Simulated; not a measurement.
# TiGa (P4/mmm): convergence with k mesh

Aim: find how far k mesh must go before the results for TiGa settle, at PBE. This setting moves, with any that are tied to it; all else stays.

All numbers are computed with an electronic-structure code; they aren't measurements. Logs are shortened: lines on timing, memory, paths and dates and some standing lists are left out, and cuts for length are marked.

## Step 1: The crystal as given

Symmetry: P4/mmm, No. 123, tetragonal system. The conventional cell has a = 2.796 Å, b = 2.796 Å, c = 3.953 Å, α = 90.00°, β = 90.00°, γ = 90.00°. Ga (site symmetry 4/mmm) is surrounded by 8 Ti at 2.80 Å and 4 Ga at 2.80 Å. Ti (site symmetry 4/mmm) is surrounded by 8 Ga at 2.80 Å and 4 Ti at 2.80 Å.

The cell comes from a database or a generator and needn't be the stable form of this composition.

## Step 2: With k mesh 3 × 3 × 2

Contents of input.yaml:

```yaml
crystal:
  lattice:
    - [2.7959607906, 0.0, 0.0]
    - [0.0, 2.7959607906, 0.0]
    - [0.0, 0.0, 3.95288802]
  atoms:
    - { symbol: Ga, position: [0.0, 0.0, 0.0] }
    - { symbol: Ti, position: [0.5, 0.5, 0.5] }
hamiltonian:
  xc: pbe
  pseudopotentials: { kind: nc }
kpoints:
  mp_grid: { grid: [3, 3, 2] }
scf:
  occupations: { method: fermi_dirac, width: 0.05 }
output:
  forces: true
  stress: true
  eigenvalues: true
```

Potentials or basis: NC.

Run with:

```
> dft run input.yaml --threads 2 --pin off --max-ram 5632MiB --backend cpu --events-out ev --progress --plain --runs-dir out
```

It took 1.4 s on 2 threads of Intel Xeon at 2.50GHz (Skylake/Cascade Lake), shared host; peak memory 0.27 GiB.

Results:

* Free energy: -3700.1095 eV
* Pressure: 1.0 GPa
* Band gap on the k mesh: none (metal or under the smearing width)

## Step 3: With k mesh 4 × 4 × 3

Changes to input.yaml since step 2:

```diff
@@ -12,3 +12,3 @@
 kpoints:
-  mp_grid: { grid: [3, 3, 2] }
+  mp_grid: { grid: [4, 4, 3] }
 scf:
```

Potentials or basis: NC.

Run with:

```
> dft run input.yaml --threads 2 --pin off --max-ram 5632MiB --backend cpu --events-out ev --progress --plain --runs-dir out
```

Wall time 1.7 s (2 threads of Intel Xeon at 2.50GHz (Skylake/Cascade Lake), shared host); peak memory 0.29 GiB.

Results:

```
Free energy            : -3700.1140 eV
Pressure               : 2.2 GPa
Band gap on the k mesh : none (metal or under the smearing width)
```

## Step 4: With k mesh 5 × 5 × 3

Changes to input.yaml since step 3:

```diff
@@ -12,3 +12,3 @@
 kpoints:
-  mp_grid: { grid: [4, 4, 3] }
+  mp_grid: { grid: [5, 5, 3] }
 scf:
```

Run with:

```
> dft run input.yaml --threads 2 --pin off --max-ram 5632MiB --backend cpu --events-out ev --progress --plain --runs-dir out
```

Run time: 1.9 s. Hardware: 2 threads of Intel Xeon at 2.50GHz (Skylake/Cascade Lake), shared host; peak memory 0.28 GiB.

What came out:

| Item | Value |
| --- | --- |
| Free energy | -3700.1394 eV |
| Pressure | 2.6 GPa |
| Band gap on the k mesh | none (metal or under the smearing width) |

## Step 5: With k mesh 5 × 5 × 4

Changes to input.yaml since step 4:

```diff
@@ -12,3 +12,3 @@
 kpoints:
-  mp_grid: { grid: [5, 5, 3] }
+  mp_grid: { grid: [5, 5, 4] }
 scf:
```

Run with:

```
> dft run input.yaml --threads 2 --pin off --max-ram 5632MiB --backend cpu --events-out ev --progress --plain --runs-dir out
```

Run time: 2.2 s. Hardware: 2 threads of Intel Xeon at 2.50GHz (Skylake/Cascade Lake), shared host; peak memory 0.3 GiB.

What came out:

| Property | Result |
| --- | --- |
| Free energy | -3700.1393 eV |
| Pressure | 2.5 GPa |
| Band gap on the k mesh | none (metal or under the smearing width) |

## Step 6: With k mesh 7 × 7 × 5

Changes to input.yaml since step 5:

```diff
@@ -12,3 +12,3 @@
 kpoints:
-  mp_grid: { grid: [5, 5, 4] }
+  mp_grid: { grid: [7, 7, 5] }
 scf:
```

Potentials or basis: NC.

Run with:

```
> dft run input.yaml --threads 2 --pin off --max-ram 5632MiB --backend cpu --events-out ev --progress --plain --runs-dir out
```

It took 4.2 s on 2 threads of Intel Xeon at 2.50GHz (Skylake/Cascade Lake), shared host; peak memory 0.33 GiB.

It converged, with:

| Quantity | Value |
| --- | --- |
| Free energy | -3700.1859 eV |
| Pressure | 2.6 GPa |
| Band gap on the k mesh | none (metal or under the smearing width) |

## Step 7: With k mesh 9 × 9 × 6

Changes to input.yaml since step 6:

```diff
@@ -12,3 +12,3 @@
 kpoints:
-  mp_grid: { grid: [7, 7, 5] }
+  mp_grid: { grid: [9, 9, 6] }
 scf:
```

Run with:

```
> dft run input.yaml --threads 2 --pin off --max-ram 5632MiB --backend cpu --events-out ev --progress --plain --runs-dir out
```

Wall time 6.5 s (2 threads of Intel Xeon at 2.50GHz (Skylake/Cascade Lake), shared host); peak memory 0.36 GiB.

Results (log left out):

```yaml
Free_energy: -3700.1973 eV
Pressure: 2.4 GPa
Band_gap_on_the_k_mesh: none (metal or under the smearing width)
```

## Step 8: With k mesh 11 × 11 × 8

Changes to input.yaml since step 7:

```diff
@@ -12,3 +12,3 @@
 kpoints:
-  mp_grid: { grid: [9, 9, 6] }
+  mp_grid: { grid: [11, 11, 8] }
 scf:
```

Run with:

```
> dft run input.yaml --threads 2 --pin off --max-ram 5632MiB --backend cpu --events-out ev --progress --plain --runs-dir out
```

Wall time 13 s (2 threads of Intel Xeon at 2.50GHz (Skylake/Cascade Lake), shared host); peak memory 0.41 GiB.

The run converged. Its results:

```
Free energy            : -3700.2008 eV
Pressure               : 2.4 GPa
Band gap on the k mesh : none (metal or under the smearing width)
```

## Step 9: With k mesh 13 × 13 × 9

Changes to input.yaml since step 8:

```diff
@@ -12,3 +12,3 @@
 kpoints:
-  mp_grid: { grid: [11, 11, 8] }
+  mp_grid: { grid: [13, 13, 9] }
 scf:
```

Potentials or basis: NC.

Run with:

```
> dft run input.yaml --threads 2 --pin off --max-ram 5632MiB --backend cpu --events-out ev --progress --plain --runs-dir out
```

Run time: 15 s. Hardware: 2 threads of Intel Xeon at 2.50GHz (Skylake/Cascade Lake), shared host; peak memory 0.45 GiB.

Results (log left out):

```
Free energy            : -3700.1943 eV
Pressure               : 2.4 GPa
Band gap on the k mesh : none (metal or under the smearing width)
```

## Step 10: With k mesh 15 × 15 × 11

Changes to input.yaml since step 9:

```diff
@@ -12,3 +12,3 @@
 kpoints:
-  mp_grid: { grid: [13, 13, 9] }
+  mp_grid: { grid: [15, 15, 11] }
 scf:
```

Potentials or basis: NC.

Run with:

```
> dft run input.yaml --threads 2 --pin off --max-ram 5632MiB --backend cpu --events-out ev --progress --plain --runs-dir out
```

Output:

```text
Warning: RAYON_NUM_THREADS=2 ignored (pool sized by the plan → 2); use --threads N
Engine: dft, x86_64-unknown-linux-gnu
Pseudopotentials: kind: nc
Pseudopotential: Ga, nc, valence charge 13, recommended cutoff 1088.45545 eV (normal), Ga.nc.paw
Pseudopotential: Ti, nc, valence charge 12, recommended cutoff 1155 eV (normal), Ti.nc.paw
Functional definition: PBE
  parameter kappa = 0.804
  parameter beta = 0.06672455060314922
  exchange = pbe_x(kappa = kappa, mu = beta*pi^2/3)
  correlation = pbe_c(beta = beta)
Crystal: 2 atoms, lattice volume = 30.901 Å³
Basis set: ecut = 1155 eV, 2757 PW (Γ), exchange–correlation on 64×64×90 points (8 copies of the dense FFT grid, shifted against one another)
Bands: 17, of which v1, the nominal top of the filled ones, is band 13 counted from 1 (12 counted from 0)
Symmetry: 16 space group operations
Space group: P4/mmm (ITA 123), of the structure as read, at distance tolerance 3.1e-5 Å
k-points: 216 of 2475
Non-local potential: Ga, projectors of the file, l = 0: 2, l = 1: 2, l = 2: 2
Non-local potential: Ti, projectors of the file, l = 0: 2, l = 1: 2, l = 2: 2
Initial density: superposition of atomic densities (chi_scale 0.1, normalization cell, long waves kept (reshape's long-wave potential 0.00 eV rms))
Initial wavefunctions: pseudopotential atomic-orbital guess
Functional: x = pbe(κ = 0.804, μ = 0.2195149727645171), c = pbe(β = 0.06672455060314922)
SCF iter   1: F=—  HF=-3700.781845 eV  |F-HF|=—  |Δ(HF+E_count)|=         —  Δρ=6.91e-2  dr2=1.83e0  ethr=3.10e-3  ⟨swp⟩=6.5  Hψ=18705  notcnv=0
preconditioner: auto → none  [metal: Δε(μ)=0.023 eV  Ē_g=10.962 eV  σ=0.050 eV  W_gap=0.12  n_scr=6 (ndim 8)  ℏωp=27.5 eV  f_vac=0.000  D(μ)=1.11/eV (n_scr^D=6)  sad-step TF]
SCF iter   2: F=—  HF=-3700.376466 eV  |F-HF|=—  |Δ(HF+E_count)|=   4.05e-1  Δρ=3.51e-2  dr2=5.34e-1  ethr=3.10e-3  ⟨swp⟩=3.0  Hψ=7007  notcnv=0  defer=8
SCF iter   3: F=—  HF=-3700.229146 eV  |F-HF|=—  |Δ(HF+E_count)|=   1.47e-1  Δρ=2.03e-2  dr2=1.32e-1  ethr=2.14e-3  ⟨swp⟩=3.6  Hψ=8574  notcnv=0  defer=8
SCF iter   4: F=—  HF=-3700.201446 eV  |F-HF|=—  |Δ(HF+E_count)|=   2.77e-2  Δρ=7.12e-3  dr2=1.93e-2  ethr=5.29e-4  ⟨swp⟩=3.4  Hψ=8745  notcnv=0  defer=5
SCF iter   5: F=—  HF=-3700.197517 eV  |F-HF|=—  |Δ(HF+E_count)|=   3.93e-3  Δρ=1.73e-3  dr2=4.74e-4  ethr=7.74e-5  ⟨swp⟩=2.4  Hψ=5524  notcnv=0  defer=4
SCF iter   6: F=—  HF=-3700.197440 eV  |F-HF|=—  |Δ(HF+E_count)|=   7.68e-5  Δρ=2.72e-4  dr2=8.31e-6  ethr=1.90e-6  ⟨swp⟩=2.9  Hψ=6510  notcnv=0  defer=4
SCF iter   7: F=—  HF=-3700.197440 eV  |F-HF|=—  |Δ(HF+E_count)|=   6.27e-8  Δρ=3.55e-5  dr2=1.21e-7  ethr=3.33e-8  ⟨swp⟩=2.2  Hψ=5133  notcnv=0  defer=4
SCF iter   8: F=-3700.197440 eV  HF=-3700.197440 eV  |F-HF|=5.73e-10  |Δ(HF+E_count)|=   1.52e-8  Δρ=5.42e-6  dr2=1.97e-9  ethr=4.00e-10  ⟨swp⟩=8.5  Hψ=18445  notcnv=0
SCF 1 converged in 8 iterations: F = -3700.197440 eV  dr2 = 1.97e-9
SCF converged after 8 iterations
Free energy (F): -3700.197440 eV
Harris-Foulkes:  -3700.197440 eV  (|F-HF|=5.73e-10)
Internal energy: -3700.185756 eV  (E = F + TS)
E sigma→0 (E₀):  -3700.191598 eV
Entropy (-TS):   -0.011685 eV (-5.842 meV/atom)
Fermi energy:    14.532557 eV
--- Per-component energies (eV) ---
  E_band       = -116.130354
  E_kinetic    = 2357.960918
  E_local      = -2623.909698  (includes V_loc(G=0)·N_el)
  E_nonlocal   = -811.935385
  E_hartree    = 798.699609
  E_xc         = -809.816689
  E_vxc        = -635.645001  (∫ρ·V_xc dr)
  E_ewald      = -2611.184511
  E_smearing   = -0.011685  (= −TS)
  E_closure    = -0.000000  (closes the sum)
  Σ components = -3700.197440   (vs F -3700.197440, Δ=0.00e0)
--- Forces (eV/Å), atoms counted from 1 ---
  atom   1  Ga    -0.00000000    -0.00000000     0.00000000
  atom   2  Ti     0.00000000    -0.00000000    -0.00000000
  max |Σ_I F_I| component: 1.07e-28 eV/Å
--- Stress (GPa, compression-positive) ---
        2.613179       0.000000       0.000000
        0.000000       2.613179       0.000000
        0.000000       0.000000       2.361440
  P = ⅓ Tr σ = 2.5293 GPa (25.293 kbar)
--- Band table (eV; the first three rows and the last of 216) ---
  k-point 0: bands = ["-42.1814", "-18.6059", "-18.1236", "-18.1236", "-0.3221", "-0.1518", "0.0351", "0.0351", "0.0850", "4.2112", "12.8245", "13.6042", "14.0547", "16.7486", "16.7486", "17.8099", "21.2176"]
  k-point 1: bands = ["-42.1813", "-18.6079", "-18.1235", "-18.1235", "-0.3217", "-0.1493", "0.0356", "0.0356", "0.0851", "4.2898", "12.3468", "13.6085", "14.3060", "16.6925", "16.6925", "17.8098", "21.5859"]
  k-point 2: bands = ["-42.1811", "-18.6135", "-18.1234", "-18.1234", "-0.3206", "-0.1426", "0.0369", "0.0369", "0.0853", "4.5179", "11.4292", "13.6202", "14.6413", "16.5510", "16.5510", "17.8095", "22.5833"]
  k-point 215: bands = ["-42.0533", "-18.5664", "-18.5658", "-18.4992", "-0.2369", "-0.1053", "-0.1043", "0.1096", "0.2257", "11.4541", "11.6990", "11.8512", "14.4772", "16.5507", "18.4133", "18.4782", "19.3187"]
```

It took 22 s on 2 threads of Intel Xeon at 2.50GHz (Skylake/Cascade Lake), shared host; peak memory 0.54 GiB.

Results:

| Item | Value |
| --- | --- |
| Free energy | -3700.1974 eV |
| Pressure | 2.5 GPa |
| Band gap on the k mesh | none (metal or under the smearing width) |

## Step 11: Result

| k mesh | energy less the tightest run, at zero smearing (meV/atom) | pressure (GPa) | SCF cycles | CPU time (s) | peak memory (GiB) |
| --- | --- | --- | --- | --- | --- |
| 3 × 3 × 2 | 49.38 | 0.99 | 11 | 2.2 | 0.27 |
| 4 × 4 × 3 | 40.18 | 2.21 | 8 | 2.8 | 0.29 |
| 5 × 5 × 3 | 29.06 | 2.64 | 8 | 3.1 | 0.28 |
| 5 × 5 × 4 | 29.91 | 2.55 | 8 | 3.8 | 0.3 |
| 7 × 7 × 5 | 8.38 | 2.56 | 8 | 6.8 | 0.33 |
| 9 × 9 × 6 | 0.17 | 2.44 | 8 | 11 | 0.36 |
| 11 × 11 × 8 | -2.23 | 2.37 | 8 | 23 | 0.41 |
| 13 × 13 × 9 | 1.87 | 2.44 | 8 | 26 | 0.45 |
| 15 × 15 × 11 | 0.00 | 2.53 | 8 | 39 | 0.54 |

Against the tightest run, the pressure stays within 0.1 GPa from 13 × 13 × 9 on. Not settled before the last step: the energy (to 1 meV/atom). Meshes of other sizes hit other points, so gaps and Fermi surfaces needn't settle smoothly. The tightest run that finished is the yardstick and may itself not be fully converged.
